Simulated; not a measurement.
**YbNi2: the effect of fixed moment**

Crystal: YbNi2.

```
Yb Ni
1.0
     0.00000    3.54950    3.54950
     3.54950    0.00000    3.54950
     3.54950    3.54950    0.00000
Yb Ni
2 4
Direct
  0.75000 0.75000 0.75000
  0.50000 0.50000 0.50000
  0.12500 0.62500 0.12500
  0.12500 0.12500 0.62500
  0.62500 0.12500 0.12500
  0.12500 0.12500 0.12500
```

Alike in all runs:

```yaml
Program: an electronic-structure code
Task: single point
Functional: PBE
Potentials_or_basis: built-in PAW
Cutoff: "420 eV (not typed: the program's choice for these potentials)"
k_mesh: 6 × 6 × 6
Occupations: fermi-dirac, width 0.05 eV
```

```tsv
fixed moment	spin	starting moments	energy over the lowest run (meV/atom)	pressure (GPa)
0	collinear spin, program default start	-	0.0	1.9
1.5	collinear spin, ferromagnetic start	[0.25, 0.25, 0.25, 0.25, 0.25, 0.25] μB	4.2	2.2
3	collinear spin, ferromagnetic start	[0.5, 0.5, 0.5, 0.5, 0.5, 0.5] μB	68.2	3.3
4.5	collinear spin, ferromagnetic start	[0.75, 0.75, 0.75, 0.75, 0.75, 0.75] μB	?	?
6	collinear spin, ferromagnetic start	[1.0, 1.0, 1.0, 1.0, 1.0, 1.0] μB	395.7	7.4
7.5	collinear spin, ferromagnetic start	[1.25, 1.25, 1.25, 1.25, 1.25, 1.25] μB	637.8	9.2
9	collinear spin, ferromagnetic start	[1.5, 1.5, 1.5, 1.5, 1.5, 1.5] μB	941.2	11.4
12	collinear spin, ferromagnetic start	[2.0, 2.0, 2.0, 2.0, 2.0, 2.0] μB	1720.0	16.4
```

What does the run with fixed moment 4.5 give?

Energy over the lowest run 210.1 meV/atom; pressure 4.9 GPa.

Worked out: A parabola through the other rows of the energy over the lowest run, of slope 105 meV/atom per unit of fixed moment there, gives 204.5 meV/atom, against the run's 210.1. A parabola through the other rows of the pressure, of slope 1.09 GPa per unit of fixed moment there, gives 5.3 GPa, against the run's 4.9.

Caveats: the total moment is fixed, so each spin has its own Fermi level; the thresholds are loose for stress.

Cost: 8 timed runs behind this (PBE single point; inputs of 6 atoms) needed 10 to 26 s of wall time each (median 20 s), on 2 threads of Arm Neoverse V1. Launch command: `dft run input.yaml --threads 2 --pin off --max-ram 5632MiB --backend cpu --events-out ev --progress --plain --runs-dir out`. The hosts were shared, and the program was a development build.
